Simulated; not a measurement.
**Ba₃CaO₄: from a migration barrier to a jump rate**

Computed with DFT PBE, scalar-relativistic, plane waves, PAW. Cutoff 420 eV, Γ-centred 4×4×4 k-points, Gaussian smearing of 0.05 eV. No spin polarisation.

In a supercell of 16 sites an atom of Ba jumps into a neighbouring Ba vacancy, a = 3.84 Å from site to site in the perfect crystal, with a cell charge of -2 (uniform background, no finite-size correction). The half-way point, relaxed in its symmetry, lies 0.328 eV above the relaxed vacancy. Take it as the barrier; the order of the saddle wasn't checked, and the cell is small.

Q: With an assumed attempt frequency of 10¹³ s⁻¹, how often does the jump happen, and how fast does the vacancy diffuse?

A: Transition-state theory gives Γ = ν exp(−E/k_BT), and one such jump direction contributes Γa²/6 to the vacancy's diffusion coefficient averaged over directions:

| T (K) | E/k_BT | Γ (1/s) | Γa²/6 (cm²/s) |
| --- | --- | --- | --- |
| 300 | 12.7 | 3.1 × 10^7 | 7.8 × 10^-9 |
| 600 | 6.3 | 1.8 × 10^10 | 4.4 × 10^-6 |
| 1000 | 3.8 | 2.2 × 10^11 | 5.5 × 10^-5 |
| 1500 | 2.5 | 7.9 × 10^11 | 2.0 × 10^-4 |

The rate reaches one jump a second at T = E/(k_B ln 10¹³) = 127 K. The number of equivalent jumps multiplies D if they link up through the crystal; a hop between two sites alone gives no long-range diffusion, which then waits on a higher barrier. In either case the atoms' own diffusion carries the vacancy concentration and a correlation factor besides. Rows above the melting point are formal, and so are rows where E/k_BT falls under about 3, since the theory needs rare jumps.

Q: How much does an error of 0.1 eV in the barrier matter?

A: It multiplies the rate by exp(0.1 eV/k_BT): 48 at 300 K and 3.2 at 1000 K, more than the usual doubt about ν at low temperature.

Cost: 2 runs of about 12 core-minutes in all, on Arm Neoverse V2 (shared hosts).